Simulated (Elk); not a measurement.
**InP under changes of volume**

One of the cells (25.167 Å³/atom); the others are scaled copies at fixed shape and fractional positions:

```
In P
1.0
     0.00000    2.93050    2.93050
     2.93050    0.00000    2.93050
     2.93050    2.93050    0.00000
In P
1 1
Direct
  0.00000 0.00000 0.00000
  0.75000 0.75000 0.75000
```

* Program: Elk 11.2.3 (patched build)
* Functional: PBEsol
* Potentials or basis: APW+lo converged
* rgkmax: 10
* k mesh: 8 × 8 × 8
* Occupations: fermi-dirac, width 0.05 eV
* Spin: no spin polarisation

```tsv
volume (Å³/atom)	energy over the lowest point (meV/atom)	gap on the mesh (eV)
23.657	27.94	0.94
24.160	?	?
24.663	4.22	0.72
25.167	0.00	0.61
25.670	0.16	0.51
26.173	4.26	0.40
26.677	11.84	0.30
```

Question: What does the run at 24.160 Å³/atom give?

Answer: Energy over the lowest point 13.35 meV/atom; gap on the mesh 0.83 eV.

Worked out: A Birch-Murnaghan fit of order 3 (a polynomial in V^(-2/3)) to the other rows has its minimum at 25.40 Å³/atom with B0 = V·E''(V) = 67 GPa and B' = 4.7. It gives 13.33 meV/atom at 24.160 Å³/atom, against the run's 13.35. A straight line through the other rows of the gap, of slope -5.33 eV per unit of ln V (its deformation potential), gives 0.83 eV, against the run's 0.83.

Energies are extrapolated to zero smearing.

Caveats: spin-orbit coupling is left out, which moves the levels of the heavy elements; some core charge leaks from the spheres.

Cost: 7 timed runs behind this (PBEsol equation of state; inputs of 2 atoms) needed 83 s to 1.7 min of wall time each (median 95 s), on 4 threads of Arm Neoverse V1. Launch command: `OMP_NUM_THREADS=4 elk`. The hosts were shared with other jobs, which can slow a run.
